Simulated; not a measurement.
Ag:

```
Ag
1.0
     2.88620    0.00000    0.00000
    -1.44310    2.49952    0.00000
     0.00000    0.00000   10.00000
Ag
4
Direct
  0.00000 0.00000 0.50000
  0.00000 0.00000 0.00000
  0.66667 0.33333 0.75000
  0.33333 0.66667 0.25000
```

This isn't the form of Ag at room conditions, which is fcc.

Base run:

| Property | Result |
| --- | --- |
| Program | unnamed code |
| Functional | LDA |
| Potentials or basis | all-electron LAPW, scalar-relativistic |
| Cutoff | 223 eV |
| Density cutoff | 893 eV |
| Basis error allowed | 0.002 eV/atom |
| k mesh | 11 × 11 × 3 |
| Occupations | fermi-dirac, width 0.05 eV |
| Spin | no spin polarisation |

Its results: pressure -11.4 GPa.

After a change of settings the same cell gave: pressure -3.4 GPa. Which change was it?
A. functional from LDA to PBEsol
B. functional from LDA to PBEsol; basis error allowed from 0.002 eV/atom to 0.001 eV/atom
C. functional from LDA to r2SCAN

C.

Not every run made on this cell is shown here.

Cost: 4 timed runs behind this (inputs of 4 atoms) took 13 to 27 s of wall time each, on 2 threads of Arm Neoverse V2 or Intel Xeon Platinum 8259CL (Skylake/Cascade Lake). The hosts were shared with other jobs. The program was a development build.
